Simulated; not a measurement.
# CrBr2: the effect of functional

The system is CrBr2.

```
Br Cr
1.0
     3.69406   -1.80631    0.00000
     3.69406    1.80631    0.00000
    -0.71702    0.00000    6.37856
Br Cr
2 1
Direct
  0.35423 0.35423 0.76677
  0.64577 0.64577 0.23323
  0.00000 0.00000 0.00000
```

The cell is a database's computed one.

The cell isn't the ideal one: volume scaled by 0.96.

Alike in all runs:

* Program: an electronic-structure code
* Task: single point
* Potentials or basis: all-electron LAPW, scalar-relativistic
* Cutoff: 259 eV (chosen from the basis error)
* Basis error allowed: 0.002 eV/atom
* k mesh: 8 × 8 × 4
* Occupations: fermi-dirac, width 0.05 eV
* Spin: collinear spin, ferromagnetic start
* Starting moments: [0.0, 0.0, 3.0] μB

```tsv
functional	gap on the mesh (eV)	pressure (GPa)	largest force (eV/Å)
LDA	0.28	-2.9	0.32
PBEsol	?	?	?
r2SCAN	1.12	1.0	0.21
```

Q: What does the run with functional PBEsol give?

A: gap on the mesh 0.43 eV; pressure -0.9 GPa; largest force 0.13 eV/Å.

Caveats: this functional lacks dispersion, which binds the layers, so the pressure and a relaxed spacing across them are unreliable (some runs).

A k mesh can miss the band edges.

Wall times with 3 atoms in the input: LDA single point, 30 s; PBEsol single point, 33 s; r2SCAN single point, 45 s. They ran on 4 threads of Intel Xeon Platinum 8259CL (Skylake/Cascade Lake). Each time covers all that its run computed. The hosts were shared, so the times are rough. The program was a development build.
